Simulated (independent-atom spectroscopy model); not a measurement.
Simulated survey. Each area is atoms × Dirac-Hartree-Slater cross section × dipole angular factor (unpolarised light) × TPP-2M mean free path, with flat transmission and tabulated elemental binding energies, so there are no chemical shifts. The TPP-2M gap parameter is set to 0, which shortens the paths if the solid is an insulator. Listed are full shells bound by more than 14 eV, with kinetic energy above 150 eV and area above 1 % of the strongest (a doublet is listed only if both partners pass the cuts on binding and kinetic energy, and then whole if its stronger partner passes 1 %); Auger lines and the 2s levels of N, O and F are left out, and shallow levels are bands in real solids. Conditions: photon energy 1486.7 eV, 90° between source and analyser; density 6.628 g/cm³.

Problem. Which composition gives this spectrum?

```tsv
binding energy (eV)	relative intensity
16.9	11.0
17.7	7.7
40.4	17.4
41.9	12.2
73.5	21.1
103.3	26.2
122.9	6.6
169.4	7.7
443.9	82.0
451.4	56.5
573.0	100.0
583.4	68.6
665.3	50.6
703.2	23.9
820.8	49.1
827.2	16.6
870.8	22.1
1006.0	14.5
```

In this model the signal per atom, relative to the largest, is 0.820 for the peak at 443.9, 1.00 for the peak at 573.0.

A. In₂Te
B. InTe
C. In₂Te₃
D. In₂Te₅

Solution. B. Assignments: 16.9 In 4d5/2, 17.7 In 4d3/2, 40.4 Te 4d5/2, 41.9 Te 4d3/2, 73.5 In 4p, 103.3 Te 4p, 122.9 In 4s, 169.4 Te 4s, 443.9 In 3d5/2, 451.4 In 3d3/2, 573.0 Te 3d5/2, 583.4 Te 3d3/2, 665.3 In 3p3/2, 703.2 In 3p1/2, 820.8 Te 3p3/2, 827.2 In 3s, 870.8 Te 3p1/2, 1006.0 Te 3s. Intensity over signal per atom gives In 82.0/0.820 ≈ 100, Te 100.0/1.00 ≈ 100, in the ratio 1 : 1.
